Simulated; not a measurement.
**SnO2 — ¹⁷O NMR of the central transition**

Cell: a computed structure from the Materials Project (it need not be an observed phase), atoms as given.

Space group Pnma (No. 62); a = 9.3347, b = 3.2246, c = 11.3536 Å.

```csv
site,Wyckoff,site symmetry,x,y,z
Sn1,4c,.m.,0.4126,0.7500,0.6027
Sn5,4c,.m.,0.5524,0.2500,0.8830
O9,4c,.m.,0.9210,0.7500,0.5712
O13,4c,.m.,0.0336,0.7500,0.2139
O17,4c,.m.,0.6157,0.7500,0.5131
O21,4c,.m.,0.8046,0.2500,0.3522
```

One atom of each set is listed.

All values are calculated (DFT, LDA, plane waves and PAW (field gradients read without the response of the frozen cores, which leaves them typically 4 to 6 % off), scalar-relativistic, 420 eV cutoff, Γ-centred 3×6×2 k-points, Fermi–Dirac smearing 0.02 eV), not measured.

¹⁷O has I = 5/2 and Q = -25.58 mb (Pyykkö 2018); at 7.05 T its Larmor frequency is ν₀ = 40.7 MHz. Only the quadrupole interaction is simulated: positions count from each site's isotropic chemical shift, and J coupling is left out, as are shift anisotropy and dipolar coupling, which fast spinning averages.

Problem. What does the ¹⁷O spectrum (fast magic-angle spinning) show for each site?

Solution. 

```json
{"site": "O9", "first shell": "3 Sn at 2.09–2.15 Å", "C_Q (MHz)": "4.36", "η": "0.03", "P_Q (MHz)": "4.36", "δ_QIS (ppm)": "-68.9", "breadth (kHz)": "6.06"}
{"site": "O13", "first shell": "3 Sn at 2.08–2.11 Å", "C_Q (MHz)": "7.33", "η": "0.08", "P_Q (MHz)": "7.33", "δ_QIS (ppm)": "-195", "breadth (kHz)": "17.4"}
{"site": "O17", "first shell": "3 Sn at 2.10–2.15 Å", "C_Q (MHz)": "4.44", "η": "0.06", "P_Q (MHz)": "4.44", "δ_QIS (ppm)": "-71.5", "breadth (kHz)": "6.35"}
{"site": "O21", "first shell": "3 Sn at 2.09–2.12 Å", "C_Q (MHz)": "6.86", "η": "0.07", "P_Q (MHz)": "6.87", "δ_QIS (ppm)": "-171", "breadth (kHz)": "15.2"}
```

δ_QIS = −(ν_Q²/30ν₀²)[I(I+1) − 3/4](1 + η²/3) × 10⁶ ppm with ν_Q = 3|C_Q|/[2I(2I−1)]; it falls as 1/B₀² in ppm, and the breadth as 1/B₀ in kHz.

The broadest static pattern spans 44 kHz. The table holds for spinning faster than that; slower spinning leaves sidebands.

At O9, O13, O17 and O21 V_zz stands upright on the plane through its three neighbours (within 6°) in each case.

At this cell the LDA pressure is -9 GPa, so with LDA the cell would shrink if it were relaxed. The largest force is 0.6 eV/Å, so the atoms aren't at the calculated equilibrium and relaxing them would move these values. Without spin–orbit coupling (the program notes it for Sn) the gradients can shift by some per cent, and by up to a factor of two, as the program warns.

Time and hardware: the run behind this (24 atoms in its input) needed 46 s on one thread of Intel Xeon Platinum 8488C (Sapphire Rapids), with a peak memory of 0.86 GiB. Launch command: `dft run input.yaml --threads 1 --pin off --max-ram 3072MiB --backend cpu --events-out ev --progress --plain --runs-dir out`. The host was shared, and the program was a development build.
